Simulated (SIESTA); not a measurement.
MnPt3 under changes of volume

One of the cells (14.533 Å³/atom); the others are scaled copies at fixed shape and fractional positions:

```
Pt Mn
1.0
     3.87382    0.00000    0.00000
     0.00000    3.87382    0.00000
     0.00000    0.00000    3.87382
Pt Mn
3 1
Direct
  0.50000 0.50000 0.00000
  0.50000 0.00000 0.50000
  0.00000 0.50000 0.50000
  0.00000 0.00000 0.00000
```

| Property | Result |
| --- | --- |
| Program | SIESTA 5.4.2 |
| Functional | PBEsol |
| Potentials or basis | PseudoDojo 0.4 standard (PBEsol files) |
| Basis | DZP (energy shift 0.003 Ry; two zetas on semicore shells) |
| Grid cutoff | 800 Ry |
| Energy shift | 0.003 Ry |
| k mesh | 7 × 7 × 7 |
| Occupations | fermi-dirac, width 0.05 eV |
| Spin | collinear spin, ferromagnetic start |
| Starting moments | [0.0, 0.0, 0.0, 4.0] μB |

| volume (Å³/atom) | energy over the lowest point (meV/atom) | pressure (GPa) | moment (μB per cell) |
| --- | --- | --- | --- |
| 13.940 | 28.77 | 14.2 | 4.19 |
| 14.237 | 8.70 | 7.6 | 4.20 |
| 14.533 | 0.00 | 1.8 | 4.21 |
| 15.126 | ? | ? | ? |
| 15.423 | 31.28 | -11.9 | 4.22 |

Problem. What does the run at 15.126 Å³/atom give?

Solution. Energy over the lowest point 12.73 meV/atom; pressure -7.9 GPa; moment 4.22 μB per cell.

Worked out: A Birch-Murnaghan fit of order 2 (a polynomial in V^(-2/3)) to the other rows has its minimum at 14.64 Å³/atom with B0 = V·E''(V) = 263 GPa. It gives 12.19 meV/atom at 15.126 Å³/atom, against the run's 12.73, and -dE/dV = -8.1 GPa, against -7.9. A straight line through the other rows of the moment, of slope 0.0193 μB per Å³/atom, gives 4.22 μB, against the run's 4.22.

Energies are extrapolated to zero smearing.

Caveats: short orbitals over semicore shells can move pressures by several GPa; the basis of atomic orbitals isn't converged, which shifts pressures, moduli and gaps.

Timing: 5 timed runs behind this (PBEsol single point; inputs of 4 atoms) took 4.3 to 6.3 min of wall time each (median 5.3 min), on one thread of AMD EPYC 7R43 (Zen 3). Launch command of the longest: `siesta < MnPt3.fdf > MnPt3.out 2>&1`. The hosts were shared with other jobs.
